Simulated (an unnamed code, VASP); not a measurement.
# Hf in VASP and in the unnamed code

File INCAR:

```
PREC     = Accurate       # precision mode
ENCUT    = 600            # plane-wave cutoff, eV
EDIFF    = 1E-6           # SCF threshold, eV
ISMEAR   = 0              # smearing method
SIGMA    = 0.1            # smearing width, eV
LREAL    = False          # projectors in reciprocal space
LASPH    = True           # aspherical terms in the spheres
NELM     = 100            # most SCF steps
ALGO     = Normal         # electronic algorithm
ISIF     = 3              # what is computed and relaxed
LWAVE    = False          # write WAVECAR
LCHARG   = False          # write CHGCAR
GGA      = PS             # functional
IBRION   = 2              # ionic algorithm
NSW      = 100            # ionic steps
EDIFFG   = -0.05          # ionic threshold
```

Contents of KPOINTS:

```
Automatic mesh
0
Gamma
  8 8 8
```

The input POSCAR:

```
Hf
1.0
   -1.8050000000      1.8050000000      1.8050000000
    1.8050000000     -1.8050000000      1.8050000000
    1.8050000000      1.8050000000     -1.8050000000
Hf
1
Direct
    0.0000000000      0.0000000000      0.0000000000
```

Input for the unnamed code:

```yaml
crystal:
  lattice:
    - [-1.805, 1.805, 1.805]
    - [1.805, -1.805, 1.805]
    - [1.805, 1.805, -1.805]
  atoms:
    - { symbol: Hf, position: [0.0, 0.0, 0.0] }
basis:
  ecutwfc: 420
kpoints:
  mp_grid: { grid: [8, 8, 8] }
hamiltonian:
  xc: pbesol
scf:
  occupations: { method: gaussian, width: 0.1 }
output:
  forces: true
  stress: true
  eigenvalues: true
relax:
  adjacent_minimum: "off"
  f_tol: 0.05
  max_steps: 80
  cell: { stress_tol: 0.5 }
```

This isn't the form of Hf at room conditions, which is hcp.

Alike in both runs: task relaxation of cell and atoms; functional PBEsol; k mesh 8 × 8 × 8; occupations gaussian, width 0.1 eV; no spin polarisation.

```csv
,VASP,unnamed code
version,VASP 6.6.1,unnamed code
potentials or method,"VASP PAW PBE potentials, release 64 (Hf_pv)","scalar-relativistic, plane waves, PAW"
plane-wave cutoff (eV),600,420
valence electrons in the cell,10,26
```

|  | VASP | unnamed code | unnamed code less VASP |
| --- | --- | --- | --- |
| gap on the k mesh at the Fermi level, each at its own relaxed structure (eV) | none | none | - |
| relaxed volume (Å³/atom) | 21.29 | 21.31 | +0.012 |
| relaxed cell length with the largest relative difference (Å) | 3.024 | 3.025 | +0.0006 |
| energy change over the relaxation (meV/atom) | -74 | -70 | +4.0 |

A gap of «none» marks a metal or a gap that the smearing closes. The two sets of potentials don't hold the same shells in valence.

Caveats: the PAW data sets were made with another functional, which shifts forces and pressure a little (VASP). The runs have no spin-orbit coupling, so splittings on Hf are missing.

Run times:

|  | VASP | unnamed code |
| --- | --- | --- |
| wall time | not given | 1.9 s |
| run on | 1 core | 4 threads |
| processor | AMD EPYC 7R13 (Zen 3) | Arm Neoverse V1 |
| launch command | `mpirun -np 1 vasp_std > vasp.out` | `dft run input.yaml --threads 4 --pin off --max-ram 11264MiB --backend cpu --events-out ev --progress --plain --runs-dir out` |

Each time is that of a single run on a shared host, so it is rough. The unnamed code's time covers its whole relaxation, of 5 steps. The unnamed code was a development build.
